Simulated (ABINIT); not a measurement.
## InTe in ABINIT: convergence with cutoff

Input of the first run (cutoff 7 Ha); the others differ in this setting and in those tied to it:

Contents of run.abi:

```
pp_dirpath "./"
pseudos "Te.hgh, In.hgh"

acell 8.231227049 8.231227049 8.231227049
rprim
     0.0000000000     0.7071067812     0.7071067812
     0.7071067812     0.0000000000     0.7071067812
     0.7071067812     0.7071067812     0.0000000000
ntypat 2
znucl 52 49
natom 2
typat 1 2
xred
     0.5023910000     0.5056380000     0.4926300000
     0.0002940000    -0.0120640000     0.0050460000
chkprim 0
chksymtnons 0
tolsym 1.0e-6

ecut 190.479704 eV

kptopt 1
ngkpt 8 8 8
nshiftk 1
shiftk 0.0 0.0 0.0

ixc 7

nband 9
occopt 4
tsmear 0.00183747

nstep 100
tolvrs 1.0e-10

iomode 3
prtwf 0
prtden 0
prteig 0
prtebands 0
enunit 1
```

Potentials or basis: HGH LDA.

Run with:

```bash
$ abinit run.abi > log 2>&1
```

The cell isn't the ideal one: atoms moved at random, drawn with an rms of 0.05 Å.

Hardware: 1 thread of Arm Neoverse V1 (shared host).

Task: The values tried are 7 Ha, 9 Ha, 11 Ha, 12.5 Ha, 15.5 Ha, 18 Ha, 20.5 Ha, 24.5 Ha, 29 Ha, loosest first. From which on does the energy stay within 1 meV/atom of the tightest run that finished?

Result: From 24.5 Ha on.

| cutoff | energy less the tightest run (meV/atom) | largest force (eV/Å) | SCF cycles | CPU time (s) | peak memory (GiB) |
| --- | --- | --- | --- | --- | --- |
| 7 Ha | 463.12 | 0.051 | 8 | 17 | 0.07 |
| 9 Ha | 141.03 | 0.069 | 8 | 29 | 0.07 |
| 11 Ha | 61.60 | 0.064 | 8 | 41 | 0.08 |
| 12.5 Ha | 38.00 | 0.063 | 8 | 55 | 0.08 |
| 15.5 Ha | 16.00 | 0.064 | 8 | 64 | 0.1 |
| 18 Ha | 7.15 | 0.064 | 8 | 74 | 0.11 |
| 20.5 Ha | 2.86 | 0.064 | 8 | 100 | 0.12 |
| 24.5 Ha | 0.51 | 0.064 | 8 | 140 | 0.14 |
| 29 Ha | 0.00 | 0.064 | 8 | 150 | 0.17 |

Against the tightest run, the largest force stays within 0.005 eV/Å from 11 Ha on. The tightest run that finished is the yardstick and may itself not be fully converged.

Caveat, for the tightest run too: HGH potentials are hard and often keep d shells in the core, so these values are rough. The run has no spin-orbit coupling, so splittings on Te are missing.
